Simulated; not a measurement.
# Calculated quadrupolar parameters for CaH6S4O16

The cell is a computed structure from the Materials Project (it need not be an observed phase).

Space group P-1 (No. 2); a = 5.4932, b = 7.8829, c = 8.7621 Å, α = 88.35°, β = 76.63°, γ = 80.25°.

```
site  Wyckoff  site symmetry       x       y       z
  Ca       1a             -1  0.0000  0.0000  0.0000
  H2       2i              1  0.6859  0.4715  0.8002
  H4       2i              1  0.2811  0.4747  0.6709
  H6       2i              1  0.7211  0.9695  0.6087
  S8       2i              1  0.5323  0.1783  0.7646
 S10       2i              1  0.9350  0.6623  0.7395
 O12       2i              1  0.4968  0.6336  0.2632
 O14       2i              1  0.6850  0.0988  0.6006
 O16       2i              1  0.7114  0.8823  0.1972
 O18       2i              1  0.6852  0.1292  0.8800
 O20       2i              1  0.0443  0.7574  0.8382
 O22       2i              1  0.2296  0.2415  0.3510
 O24       2i              1  0.8523  0.4517  0.3791
 O26       2i              1  0.2086  0.4627  0.1477
```

One atom of each set is listed.

Computed with an electronic-structure code: DFT, r2SCAN, plane waves and PAW, scalar-relativistic, 500 eV cutoff, Γ-centred 4×3×3 k-points, Fermi–Dirac smearing 0.02 eV.

V_zz is the principal component of the electric field gradient with the largest magnitude, η = (V_xx − V_yy)/V_zz and C_Q = eQV_zz/h.

⁴³Ca: I = 7/2, Q = -40.80 mb; ²H: I = 1, Q = 2.858 mb; 33S: I = 3/2, Q = -69.40 mb; ¹⁷O: I = 5/2, Q = -25.58 mb. Quadrupole moments are those of Pyykkö's year-2017 table.

Task: Give the quadrupolar parameters of the distinct sites.

Result: 

| site | atoms | first shell | V_xx, V_yy, V_zz (10²¹ V/m²) | η | C_Q (MHz) |
| --- | --- | --- | --- | --- | --- |
| Ca | 1 | 6 O at 2.31–2.36 Å | -0.26, -0.98, 1.25 | 0.58 | -1.23 |
| H2 | 2 | 1 O at 1.03 Å; also 1 O at 1.60 Å | -0.91, -1.27, 2.18 | 0.16 | 0.151 |
| H4 | 2 | 1 O at 1.03 Å; also 1 O at 1.58 Å | -0.91, -1.23, 2.14 | 0.15 | 0.148 |
| H6 | 2 | 1 O at 1.01 Å; also 1 O at 1.68 Å | -1.11, -1.55, 2.66 | 0.16 | 0.184 |
| S8 | 2 | 4 O at 1.46–1.57 Å | -1.17, -2.37, 3.54 | 0.34 | -5.94 |
| S10 | 2 | 4 O at 1.44–1.55 Å | -0.037, -4.26, 4.29 | 0.98 | -7.21 |
| O12 | 2 | 1 S at 1.48 Å; also 2 H at 1.58–1.60 Å | -5.32, -8.86, 14.17 | 0.25 | -8.77 |
| O14 | 2 | 1 H at 1.01 Å, 1 S at 1.57 Å, angle 109° | -0.45, -14.98, 15.43 | 0.94 | -9.55 |
| O16 | 2 | 1 S at 1.46 Å; also 1 Ca at 2.34 Å | -6.46, -7.13, 13.59 | 0.05 | -8.41 |
| O18 | 2 | 1 S at 1.46 Å; also 1 Ca at 2.31 Å | -6.17, -7.55, 13.72 | 0.10 | -8.49 |
| O20 | 2 | 1 S at 1.45 Å; also 1 Ca at 2.36 Å | -6.43, -7.06, 13.49 | 0.05 | -8.34 |
| O22 | 2 | 1 S at 1.44 Å; also 1 H at 1.68 Å | -6.01, -7.36, 13.37 | 0.10 | -8.27 |
| O24 | 2 | 1 H at 1.03 Å, 1 S at 1.55 Å, angle 114° | -2.07, -13.48, 15.55 | 0.73 | -9.62 |
| O26 | 2 | 1 H at 1.03 Å, 1 S at 1.55 Å, angle 113° | -1.79, -13.61, 15.40 | 0.77 | -9.52 |

At O12, O16, O18, O20 and O22 V_zz points along its bond to S (within 3°) in each case. At H2, H4 and H6 V_zz points along its bond to O (within 2°) in each case.

The largest force is 0.6 eV/Å, so the atoms aren't at the calculated equilibrium and relaxing them would move these values. Where η is near 1 the sign of V_zz means little.

Timing: a run of the calculation behind this (27 atoms in its input) took 1.7 min (wall time) on one thread of Intel Xeon Platinum 8375C (Ice Lake). Command: `dft run input.yaml --threads 1 --pin off --max-ram 2560MiB --backend cpu --events-out ev --progress --plain --runs-dir out`. The host was shared with other jobs. The program was a development build.
